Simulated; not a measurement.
# MgO2 (Pa-3): settings compared

The runs below take MgO2 through relaxation of cell and atoms, with RPBE, exchange-only PBE.

All numbers are computed with an electronic-structure code; they aren't measurements. Logs are shortened: lines on timing, memory, paths and dates and some standing lists are left out, and cuts for length are marked.

## 1. The structure

Symmetry: Pa-3, No. 205, cubic system. The conventional cell has a = 4.829 Å, b = 4.829 Å, c = 4.829 Å, α = 90.00°, β = 90.00°, γ = 90.00°. Mg (site symmetry -3) is surrounded by 6 O at 2.07 Å. O (site symmetry 3) has 1 O at 1.50 Å as nearest neighbours.

The cell is a database's computed one.

## 2. Relaxation of cell and atoms, RPBE

input.yaml

```yaml
crystal:
  lattice:
    - [4.82861247, 0.0, 0.0]
    - [0.0, 4.82861247, 0.0]
    - [0.0, 0.0, 4.82861247]
  atoms:
    - { symbol: Mg, position: [0.0, 0.0, 0.0] }
    - { symbol: Mg, position: [0.5, 0.0, 0.5] }
    - { symbol: Mg, position: [0.5, 0.5, 0.0] }
    - { symbol: Mg, position: [0.0, 0.5, 0.5] }
    - { symbol: O, position: [0.58942444, 0.91057556, 0.08942444] }
    - { symbol: O, position: [0.91057556, 0.08942444, 0.58942444] }
    - { symbol: O, position: [0.08942444, 0.58942444, 0.91057556] }
    - { symbol: O, position: [0.41057556, 0.41057556, 0.41057556] }
    - { symbol: O, position: [0.58942444, 0.58942444, 0.58942444] }
    - { symbol: O, position: [0.91057556, 0.41057556, 0.08942444] }
    - { symbol: O, position: [0.08942444, 0.91057556, 0.41057556] }
    - { symbol: O, position: [0.41057556, 0.08942444, 0.91057556] }
hamiltonian:
  xc: rpbe
  pseudopotentials: { kind: paw }
kpoints:
  mp_grid: { grid: [6, 6, 6] }
scf:
  occupations: { method: fermi_dirac, width: 0.05 }
output:
  forces: true
  stress: true
relax:
  f_tol: 0.01
  max_steps: 40
  cell: { stress_tol: 0.05 }
```

Potentials or basis: built-in PAW.

Command:

```sh
$ dft run input.yaml --threads 2 --pin off --max-ram 5120MiB --backend cpu --events-out ev --progress --plain --runs-dir out
```

What it wrote:

```text
Warning: RAYON_NUM_THREADS=2 ignored (pool sized by the plan → 2); use --threads N
Engine: dft, x86_64-unknown-linux-gnu
Pseudopotentials: kind: paw
Pseudopotential: Mg, paw, valence charge 10, recommended cutoff 420 eV (normal), Mg.paw
Pseudopotential: O, paw, valence charge 6, recommended cutoff 420 eV (normal), O.paw
Functional definition: RPBE
  parameter kappa = 0.804
  parameter beta = 0.06672455060314922
  exchange = rpbe_x(kappa = kappa, mu = beta*pi^2/3)
  correlation = pbe_c(beta = beta)
Crystal: 12 atoms, lattice volume = 112.582 Å³
Basis set: ecut = 420 eV, 2205 PW (Γ), exchange–correlation on 72×72×72 points (8 copies of the dense FFT grid, shifted against one another)
Bands: 56, of which v1, the nominal top of the filled ones, is band 44 counted from 1 (43 counted from 0)
Symmetry: 24 space group operations
Space group: Pa-3 (ITA 205), of the structure as read, at distance tolerance 4.8e-5 Å
k-points: 24 of 216
Non-local potential: Mg, projectors of the file, l = 0: 3, l = 1: 2, l = 2: 1
Non-local potential: O, projectors of the file, l = 0: 2, l = 1: 2, l = 2: 1
PAW form: soft (Blöchl's): semilocal exchange-correlation on the pseudo side does not see the compensation charge
PAW frozen core: Mg, regenerated for the run's functional, and the local potential with it (the file was generated under x = pbe(κ = 0.804, μ = 0.2195149727645171), c = pbe(β = 0.06672455060314922))
PAW frozen core: O, regenerated for the run's functional, and the local potential with it (the file was generated under x = pbe(κ = 0.804, μ = 0.2195149727645171), c = pbe(β = 0.06672455060314922))
PAW one-centre angular grid: Mg, 110 points (default); XC on 64 Gauss nodes
PAW one-centre angular grid: O, 110 points (default); XC on 64 Gauss nodes
Initial density: superposition of atomic densities (neutral atoms: chi_scale 0, normalization atom), corrected by the library's trained network
Initial wavefunctions: pseudopotential atomic-orbital guess
Functional: x = rpbe, c = pbe(β = 0.06672455060314922)
SCF iter   1: F=—  HF=-12259.853084 eV  |F-HF|=—  |Δ(HF+E_count)|=         —  Δρ=4.59e-3  dr2=8.61e-3  ethr=1.77e-3  ⟨swp⟩=6.0  Hψ=5481  notcnv=0  defer=10
preconditioner: auto → Resta (q_TF=auto, 2.619 Å⁻¹)  ε∞=3.6  [insulator: Δε(μ)=4.080 eV  Ē_g=16.096 eV  σ=0.050 eV  W_gap=1.00  n_scr=32 (ndim 8)  ℏωp=26.2 eV  f_vac=0.000  D(μ)=0.00/eV (n_scr^D=0)  ε∞_Penn≈3.6]
SCF iter   2: F=—  HF=-12259.856507 eV  |F-HF|=—  |Δ(HF+E_count)|=   3.42e-3  Δρ=2.30e-3  dr2=2.69e-3  ethr=9.79e-6  ⟨swp⟩=2.0  Hψ=2639  notcnv=0  defer=67
SCF iter   3: F=—  HF=-12259.859487 eV  |F-HF|=—  |Δ(HF+E_count)|=   2.98e-3  Δρ=5.60e-4  dr2=2.84e-4  ethr=3.05e-6  ⟨swp⟩=3.0  Hψ=2291  notcnv=0  defer=67
SCF iter   4: F=—  HF=-12259.859749 eV  |F-HF|=—  |Δ(HF+E_count)|=   2.62e-4  Δρ=8.91e-5  dr2=5.56e-6  ethr=3.23e-7  ⟨swp⟩=2.0  Hψ=1821  notcnv=0  defer=67
SCF iter   5: F=—  HF=-12259.859635 eV  |F-HF|=—  |Δ(HF+E_count)|=   1.14e-4  Δρ=2.05e-5  dr2=2.51e-7  ethr=6.31e-9  ⟨swp⟩=2.0  Hψ=2208  notcnv=0  defer=67
SCF iter   6: F=-12259.859635 eV  HF=-12259.859635 eV  |F-HF|=6.18e-9  |Δ(HF+E_count)|=   2.89e-7  Δρ=4.62e-6  dr2=1.81e-8  ethr=1.14e-10  ⟨swp⟩=4.0  Hψ=4224  notcnv=0
SCF 1 converged in 6 iterations: F = -12259.859635 eV  dr2 = 1.81e-8
relax step   1: F+E_penalty+E_count = -12259.85963509 eV  Δ(F+E_penalty+E_count) = +0.000e0 eV  max|allowed force component| = 4.390e-3 eV/Å  Δτ_max = 0.0000 Å  P = +10.682 GPa  Ω = 112.582 Å³  (6 SCF iters, dr2 threshold 1.00e-7 eV, accepted)
Crystal: 12 atoms, lattice volume = 116.450 Å³
Basis set: ecut = 420 eV, 2301 PW (Γ), exchange–correlation on 72×72×72 points (8 copies of the dense FFT grid, shifted against one another)
Initial density: handed on by an earlier stage of this run
Initial wavefunctions: those handed on with the density
iter 1 solved again at ethr=2.39e-5 eV; its pass at ethr=3.10e-3 eV (dr2=2.10e-2 eV) is discarded
SCF iter   1: F=—  HF=-12260.040302 eV  |F-HF|=—  |Δ(HF+E_count)|=         —  Δρ=5.52e-3  dr2=2.09e-2  ethr=2.39e-5  ⟨swp⟩=2.4  Hψ=5217  notcnv=0
[... 56 lines left out ...]
iter 5 did not close the SCF: its close was put off for the readings that it lacked (scf_convergence_deferred on its scf_iter line)
SCF iter   5: F=-12260.141415 eV  HF=-12260.141415 eV  |F-HF|=4.96e-8  |Δ(HF+E_count)|=   5.29e-7  Δρ=5.44e-6  dr2=2.02e-8  ethr=4.61e-10  ⟨swp⟩=2.0  Hψ=2400  notcnv=0
SCF iter   6: F=-12260.141415 eV  HF=-12260.141415 eV  |F-HF|=1.56e-9  |Δ(HF+E_count)|=   5.85e-8  Δρ=7.81e-7  dr2=6.05e-10  ethr=2.29e-11  ⟨swp⟩=1.0  Hψ=3744  notcnv=0
SCF 6 converged in 6 iterations: F = -12260.141415 eV  dr2 = 6.05e-10
relax step   6: F+E_penalty+E_count = -12260.14141549 eV  Δ(F+E_penalty+E_count) = +1.261e-3 eV  max|allowed force component| = 2.065e-3 eV/Å  Δτ_max = 0.0010 Å  P = +0.083 GPa  Ω = 121.645 Å³  energy of the carried Pulay correction = -3.281e-3 eV  (6 SCF iters, dr2 threshold 1.20e-6 eV, accepted)
Crystal: 12 atoms, lattice volume = 121.724 Å³
iter 1 solved again at ethr=7.70e-9 eV; its pass at ethr=3.10e-3 eV (dr2=6.78e-6 eV) is discarded
SCF iter   1: F=—  HF=-12260.141270 eV  |F-HF|=—  |Δ(HF+E_count)|=         —  Δρ=9.08e-5  dr2=7.16e-6  ethr=7.70e-9  ⟨swp⟩=2.0  Hψ=4840  notcnv=0
[... 9 lines left out ...]
relax step   7: F+E_penalty+E_count = -12260.14107721 eV  Δ(F+E_penalty+E_count) = +3.383e-4 eV  max|allowed force component| = 8.049e-4 eV/Å  Δτ_max = 0.0000 Å  P = +0.003 GPa  Ω = 121.724 Å³  energy of the carried Pulay correction = -3.640e-3 eV  (6 SCF iters, dr2 threshold 1.74e-8 eV, accepted)
iter 1 solved again at ethr=7.71e-9 eV; its pass at ethr=3.10e-3 eV (dr2=6.78e-6 eV) is discarded
SCF iter   1: F=—  HF=-12260.144432 eV  |F-HF|=—  |Δ(HF+E_count)|=         —  Δρ=7.25e-5  dr2=5.92e-7  ethr=7.71e-9  ⟨swp⟩=4.0  Hψ=9409  notcnv=0
SCF iter   2: F=—  HF=-12260.144285 eV  |F-HF|=—  |Δ(HF+E_count)|=   1.47e-4  Δρ=3.56e-5  dr2=1.16e-7  ethr=6.72e-10  ⟨swp⟩=2.0  Hψ=2400  notcnv=0
SCF iter   3: F=—  HF=-12260.144299 eV  |F-HF|=—  |Δ(HF+E_count)|=   1.39e-5  Δρ=7.48e-6  dr2=7.46e-9  ethr=1.32e-10  ⟨swp⟩=2.0  Hψ=2016  notcnv=0
iter 4 did not close the SCF: its close was put off for the readings that it lacked (scf_convergence_deferred on its scf_iter line)
SCF iter   4: F=-12260.144299 eV  HF=-12260.144299 eV  |F-HF|=1.26e-9  |Δ(HF+E_count)|=   5.16e-7  Δρ=4.00e-7  dr2=6.31e-11  ethr=8.48e-12  ⟨swp⟩=2.0  Hψ=2016  notcnv=0
iter 5 did not close the SCF: its close was put off for the readings that it lacked (scf_convergence_deferred on its scf_iter line)
SCF iter   5: F=-12260.144299 eV  HF=-12260.144299 eV  |F-HF|=1.18e-10  |Δ(HF+E_count)|=   1.17e-9  Δρ=1.26e-7  dr2=1.03e-11  ethr=1.00e-12  ⟨swp⟩=1.0  Hψ=1344  notcnv=0
iter 6 did not close the SCF: its close was put off for the readings that it lacked (scf_convergence_deferred on its scf_iter line)
SCF iter   6: F=-12260.144299 eV  HF=-12260.144299 eV  |F-HF|=0.00e0  |Δ(HF+E_count)|=  1.27e-10  Δρ=2.81e-8  dr2=6.63e-13  ethr=1.00e-12  ⟨swp⟩=1.0  Hψ=1344  notcnv=0
iter 7 did not close the SCF: its close was put off for the readings that it lacked (scf_convergence_deferred on its scf_iter line)
SCF iter   7: F=-12260.144299 eV  HF=-12260.144299 eV  |F-HF|=3.64e-12  |Δ(HF+E_count)|=  1.82e-12  Δρ=5.91e-9  dr2=2.23e-14  ethr=1.00e-12  ⟨swp⟩=1.0  Hψ=1344  notcnv=0
SCF iter   8: F=-12260.144299 eV  HF=-12260.144299 eV  |F-HF|=0.00e0  |Δ(HF+E_count)|=  3.64e-12  Δρ=1.15e-9  dr2=8.38e-16  ethr=1.00e-12  ⟨swp⟩=2.0  Hψ=2961  notcnv=0
SCF 8 converged in 8 iterations: F = -12260.144299 eV  dr2 = 8.38e-16
relax step   8: F+E_penalty+E_count = -12260.14429936 eV  Δ(F+E_penalty+E_count) = -3.222e-3 eV  max|allowed force component| = 8.538e-4 eV/Å  Δτ_max = 0.0000 Å  P = +0.022 GPa  Ω = 121.724 Å³  stress off target by 2.20e-2 GPa  SCF on the basis re-selected at this cell (its energy is not comparable with the rows above)  (8 SCF iters)
basis re-selected at this cell: Δ(F+E_penalty+E_count) = -3.222e-3 eV, ΔP = +0.019 GPa vs the last step (what re-selecting the basis moved, of the pressure what is left beyond the Pulay correction that the steps carried, after the strain that the cell walked since its last selection, with what the two solves' SCF thresholds leave and, on support functions, any second-order correction that the steps lacked; it is no measure of the basis error at this ecutwfc). This SCF's stress stands 2.20e-2 GPa from its target on what of the cell is left free (relax.cell.stress_tol is 5.00e-2 GPa) and its largest allowed force component is 8.54e-4 eV/Å (relax.f_tol is 1.00e-2 eV/Å): within both
SCF converged after 8 iterations
Free energy (F): -12260.144299 eV
Harris-Foulkes:  -12260.144299 eV  (|F-HF|=0.00e0)
Internal energy: -12260.144299 eV  (E = F + TS)
E sigma→0 (E₀):  -12260.144299 eV
Fermi energy:    8.276719 eV
--- Per-component energies (eV) ---
  E_band       = -1379.293153
  E_kinetic    = 1705.571157
  E_local      = -8274.827587  (includes V_loc(G=0)·N_el)
  E_nonlocal   = 758.724324
  E_hartree    = 2860.566006
  E_xc         = -711.088470
  E_vxc        = -905.742908  (∫ρ·V_xc dr)
  E_paw        = -2451.337994  (= ΣΔE_a)
  E_vpaw       = -384.169325  (= ΣTr[D̂ρ^β])
  E_aug_tail   = 0.019174  (compensation charges beyond the density's cutoff)
  E_ewald      = -6147.501531
  E_core_change = -0.269379  (= ΣΔE_core)
  E_smearing   = -0.000000  (= −TS)
  E_closure    = -0.000000  (closes the sum)
  Σ components = -12260.144299   (vs F -12260.144299, Δ=0.00e0)
--- Forces (eV/Å), atoms counted from 1 ---
  atom   1  Mg    -0.00000000    -0.00000000    -0.00000000
  atom   2  Mg     0.00000000    -0.00000000    -0.00000000
  atom   3  Mg    -0.00000000     0.00000000    -0.00000000
  atom   4  Mg    -0.00000000    -0.00000000     0.00000000
  atom   5  O      0.00085383    -0.00085383     0.00085383
  atom   6  O     -0.00085383     0.00085383     0.00085383
  atom   7  O      0.00085383     0.00085383    -0.00085383
  atom   8  O     -0.00085383    -0.00085383    -0.00085383
  atom   9  O      0.00085383     0.00085383     0.00085383
  atom  10  O     -0.00085383    -0.00085383     0.00085383
  atom  11  O      0.00085383    -0.00085383    -0.00085383
  atom  12  O     -0.00085383     0.00085383    -0.00085383
  max |Σ_I F_I| component: 2.06e-18 eV/Å
--- Stress (GPa, compression-positive) ---
        0.021961       0.000000      -0.000000
        0.000000       0.021961      -0.000000
       -0.000000      -0.000000       0.021961
  P = ⅓ Tr σ = 0.0220 GPa (0.220 kbar)
--- Relaxed structure (6 steps of the walk, 6 accepted, 2 SCFs on fresh bases) ---
  F+E_penalty+E_count = -12260.14429936 eV   max|allowed force component| = 8.538e-4 eV/Å   (the final SCF, on the basis selected at the relaxed cell)
  cell:  # Å, volume = 121.7239 Å³
    - [4.955931397167746, -7.864213939581214e-34, 2.888894916580854e-34]
    - [-3.049389078613123e-34, 4.955931397167746, 0.0]
    - [-3.2098832406453924e-35, 0.0, 4.955931397167746]
  atoms:
    - { symbol: Mg, position: [-2.70730813468887e-20, -4.4848927414825377e-20, -4.0931224498536717e-20] }
    - { symbol: Mg, position: [0.5, -4.4848927414825154e-20, 0.5] }
    - { symbol: Mg, position: [0.5, 0.5, -4.093122449853661e-20] }
    - { symbol: Mg, position: [-2.707308134688939e-20, 0.5, 0.5] }
    - { symbol: O, position: [0.5881148430137294, 0.9118851569862705, 0.08811484301372939] }
    - { symbol: O, position: [0.9118851569862705, 0.08811484301372939, 0.5881148430137294] }
    - { symbol: O, position: [0.08811484301372939, 0.5881148430137294, 0.9118851569862705] }
    - { symbol: O, position: [0.4118851569862706, 0.4118851569862706, 0.4118851569862706] }
    - { symbol: O, position: [0.5881148430137294, 0.5881148430137294, 0.5881148430137294] }
    - { symbol: O, position: [0.9118851569862705, 0.4118851569862706, 0.08811484301372939] }
    - { symbol: O, position: [0.08811484301372939, 0.9118851569862705, 0.4118851569862706] }
    - { symbol: O, position: [0.4118851569862706, 0.08811484301372939, 0.9118851569862705] }
```

It took 9.4 s on 2 threads of AMD EPYC 9R45 (Zen 5), shared host; peak memory 0.53 GiB.

What came out:

```
Free energy                            : -12260.1443 eV
Relaxed volume                         : 10.14 Å³/atom
Relaxed cell                           : a = 4.956 Å, b = 4.956 Å, c = 4.956 Å, α = 90.00°, β = 90.00°, γ = 90.00°
Space group after relaxing (to 0.05 Å) : Pa-3 (No. 205)
Energy gained by relaxing              : 23.7 meV/atom
Ionic steps                            : 8
Pressure after relaxing                : 0.0 GPa
Band gap on the k mesh                 : 3.82 eV
```

The path:
```csv
step,energy change (eV),largest force (eV/Å),volume (Å³)
1,0.0000,0.0076,112.58
2,-0.1736,0.0016,116.45
3,-0.2271,0.0091,120.56
4,-0.2260,0.0038,120.91
5,-0.2830,0.0015,120.91
6,-0.2818,0.0036,121.65
7,-0.2814,0.0014,121.72
8,-0.2847,0.0015,121.72
```

Final structure:
```xyz
12
Lattice="4.9559 0.0000 0.0000 0.0000 4.9559 0.0000 0.0000 0.0000 4.9559" Properties=species:S:1:pos:R:3 pbc="T T T"
Mg    0.0000    0.0000    0.0000
Mg    2.4780    0.0000    2.4780
Mg    2.4780    2.4780    0.0000
Mg    0.0000    2.4780    2.4780
O     2.9147    4.5192    0.4367
O     4.5192    0.4367    2.9147
O     0.4367    2.9147    4.5192
O     2.0413    2.0413    2.0413
O     2.9147    2.9147    2.9147
O     4.5192    2.0413    0.4367
O     0.4367    4.5192    2.0413
O     2.0413    0.4367    4.5192
```

Caveat: the plane-wave basis is chosen anew once the cell has moved, so the energies of steps on either side of that aren't comparable; the pressure holds a Pulay correction of +0.7 GPa for the finite cutoff; the PAW data sets come from PBE, with cores solved anew for the run's functional, which leaves a small shift of forces and pressure.

## 3. Relaxation of cell and atoms, exchange-only PBE

Changes to input.yaml since step 2:

```diff
@@ -19,3 +19,3 @@
 hamiltonian:
-  xc: rpbe
+  xc: { exchange: pbe, correlation: none }
   pseudopotentials: { kind: paw }
```

Potentials or basis: built-in PAW.

Command:

```sh
$ dft run input.yaml --threads 2 --pin off --max-ram 5120MiB --backend cpu --events-out ev --progress --plain --runs-dir out
```

It took 12 s on 2 threads of AMD EPYC 9R45 (Zen 5), shared host; peak memory 0.53 GiB.

The run converged. Its results:

```
Free energy                            : -12126.7702 eV
Relaxed volume                         : 10.80 Å³/atom
Relaxed cell                           : a = 5.061 Å, b = 5.061 Å, c = 5.061 Å, α = 90.00°, β = 90.00°, γ = 90.00°
Space group after relaxing (to 0.05 Å) : Pa-3 (No. 205)
Energy gained by relaxing              : 79.9 meV/atom
Ionic steps                            : 10
Pressure after relaxing                : 0.0 GPa
Band gap on the k mesh                 : 3.37 eV
```

Step by step:
```
step  energy change (eV)  largest force (eV/Å)  volume (Å³)
   1              0.0000                0.7515       112.58
   2             -0.6010                0.4273       119.59
   3             -0.7890                0.0668       126.45
   4             -0.7879                0.0091       127.32
   5             -0.7877                0.0005       127.36
   6             -0.9439                0.0048       127.36
   7             -0.9461                0.0012       129.21
   8             -0.9437                0.0304       129.67
   9             -0.9442                0.0007       129.60
  10             -0.9583                0.0010       129.60
```

Final structure:
```
Mg O
1.0
     5.06064    0.00000    0.00000
     0.00000    5.06064    0.00000
     0.00000    0.00000    5.06064
Mg O
4 8
Cartesian
  0.0000 0.0000 0.0000
  2.5303 0.0000 2.5303
  2.5303 2.5303 0.0000
  0.0000 2.5303 2.5303
  2.9825 4.6085 0.4522
  4.6085 0.4522 2.9825
  0.4522 2.9825 4.6085
  2.0782 2.0782 2.0782
  2.9825 2.9825 2.9825
  4.6085 2.0782 0.4522
  0.4522 4.6085 2.0782
  2.0782 0.4522 4.6085
```

Caveat: the volume moved by over 15 %; the plane-wave basis is chosen anew once the cell has moved, so the energies of steps on either side of that aren't comparable; the pressure holds a Pulay correction of +0.8 GPa for the finite cutoff; the PAW data sets come from PBE, with cores solved anew for the run's functional, which leaves a small shift of forces and pressure. A k mesh can miss the band edges.
